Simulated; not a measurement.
**SO2 with Se replacing O: gradients before and after relaxing the atoms**

Start: a supercell of SO2 (space group Aea2) built from a Materials Project structure (computed, not necessarily an observed phase), with all atoms left at the host's positions.

```
CELL_PARAMETERS angstrom
-5.90349 0.00000 6.10138
5.90349 -5.79796 0.00000
5.90349 5.79796 0.00000
ATOMIC_POSITIONS crystal
S 0.49613 0.49807 0.49807
S 0.99613 0.99807 0.49807
S 0.99613 0.49807 0.99807
S 0.49613 0.99807 0.99807
S 0.99613 0.49807 0.49807
S 0.49613 0.99807 0.49807
S 0.49613 0.49807 0.99807
S 0.99613 0.99807 0.99807
Se 0.61993 0.41214 0.56578
O 0.11993 0.91214 0.56578
O 0.11993 0.41214 0.06578
O 0.61993 0.91214 0.06578
O 0.61993 0.70779 0.55416
O 0.11993 0.20779 0.55416
O 0.11993 0.70779 0.05416
O 0.61993 0.20779 0.05416
O 0.61993 0.56578 0.91214
O 0.11993 0.06578 0.91214
O 0.11993 0.56578 0.41214
O 0.61993 0.06578 0.41214
O 0.61993 0.55416 0.20779
O 0.11993 0.05416 0.20779
O 0.11993 0.55416 0.70779
O 0.61993 0.05416 0.70779
```

Atoms are numbered from 1 in the order listed; like atoms form one site, named after its first atom.

Level of theory: DFT, PBE, plane waves and PAW, scalar-relativistic, 420 eV cutoff, Γ-centred 3×3×3 k-points, Fermi–Dirac smearing 0.01 eV.

The largest force at the start is 67 eV/Å. Relaxing the ions at fixed cell moves them by 0.687 Å at most (atom 9, Se) and 0.277 Å rms.

| site | atom | moved (Å) | first shell before | first shell after | V_zz before (10²¹ V/m²) | η before |
| --- | --- | --- | --- | --- | --- | --- |
| S1 | 1 | 0.330 | 1 Se at 1.44 Å, 1 O at 1.44 Å, angle 117° | 1 O at 1.48 Å, 1 Se at 2.08 Å, angle 114° | -27.0 | 0.40 |
| S3 | 3 | 0.433 | 2 O at 1.44 Å, angle 117° | 2 O at 1.46–1.47 Å, angle 115° | -15.35 | 0.65 |
| S5 | 5 | 0.163 | 2 O at 1.44 Å, angle 117° | 2 O at 1.45–1.46 Å, angle 116° | -15.69 | 0.68 |
| S8 | 8 | 0.212 | 2 O at 1.44 Å, angle 117° | 2 O at 1.46 Å, angle 116° | -16.17 | 0.68 |
| Se | 9 | 0.687 | 1 S at 1.44 Å | 1 S at 2.08 Å | 44.4 | 0.52 |
| O10 | 10 | 0.142 | 1 S at 1.44 Å | 1 S at 1.46 Å | -10.12 | 0.09 |
| O11 | 11 | 0.275 | 1 S at 1.44 Å | 1 S at 1.46 Å | -10.37 | 0.10 |
| O13 | 13 | 0.286 | 1 S at 1.44 Å | 1 S at 1.48 Å | -10.87 | 0.38 |
| O19 | 19 | 0.146 | 1 S at 1.44 Å | 1 S at 1.46 Å | -10.54 | 0.12 |
| O24 | 24 | 0.488 | 1 S at 1.44 Å | 1 S at 1.47 Å | -10.04 | 0.04 |

Q: What are V_zz and η after the relaxation?

A: 

| site | atom | V_zz after | η after | change of V_zz |
| --- | --- | --- | --- | --- |
| S1 | 1 | -12.16 | 0.02 | +14.82 |
| S3 | 3 | -15.71 | 0.54 | -0.36 |
| S5 | 5 | -16.06 | 0.60 | -0.37 |
| S8 | 8 | -16.23 | 0.63 | -0.06 |
| Se | 9 | -36.2 | 0.31 | – |
| O10 | 10 | -10.96 | 0.07 | -0.84 |
| O11 | 11 | -10.23 | 0.15 | +0.14 |
| O13 | 13 | -11.68 | 0.51 | -0.81 |
| O19 | 19 | -10.47 | 0.09 | +0.07 |
| O24 | 24 | -9.31 | 0.41 | +0.73 |

The largest change of V_zz along a kept axis is on S1, from -27.0 to -12.16. The whole tensor moves most on Se, by 54.75 along its most changed direction. In per cent, |V_zz| changes by -55 to +2 on S, -7 to +8 on O (all sites that start above 0.5, bar those whose gradient vanishes or changes sign or whose main axis turns by over 40°). Where |V_zz| stays above 0.1 and the axes keep their order, η moves most on S1, from 0.40 to 0.02. On O19, O11 V_xx and V_yy change places (or their axes turn by over 50°), so the two values of η hide a larger change. On Se the largest principal value lies along another axis in the second run, so the two V_zz can't be compared directly. The table leaves out 14 of the 24 sites, with |V_zz| up to 16.45; their tensors move by 7.55 at most along any direction. The statements above cover all sites. The host's own positions weren't relaxed first, so part of the change far from the defect can be the host's relaxation.

The defect repeats with the cell of 24 atoms, so it feels its images: sites between two images don't show the values beside a lone defect, and zeros or small values of η there can come from the images' arrangement. O and S carry a gradient in the pure host already, so the values there aren't the defect's effect alone.
Before: Forces reach 1.1 eV/Å even beyond 5.5 Å from the defect, so the host's positions may themselves be off equilibrium. The cell keeps the host's lattice, where the PBE pressure is 19 GPa. The neighbours have not yet relaxed around the defect (largest force 67 eV/Å), so the values at and beside it are those of a strained start, not of the defect in a real crystal.

Run times: of two timed runs behind this (inputs of 24 atoms), the shorter needed 61 s of wall time and the longer 11 min, on one thread of Intel Xeon Platinum 8488C (Sapphire Rapids). Launch command: `dft run input.yaml --threads 1 --pin off --max-ram 3072MiB --backend cpu --events-out ev --progress --plain --runs-dir out`. The machines were shared with other jobs. The program was a development build.
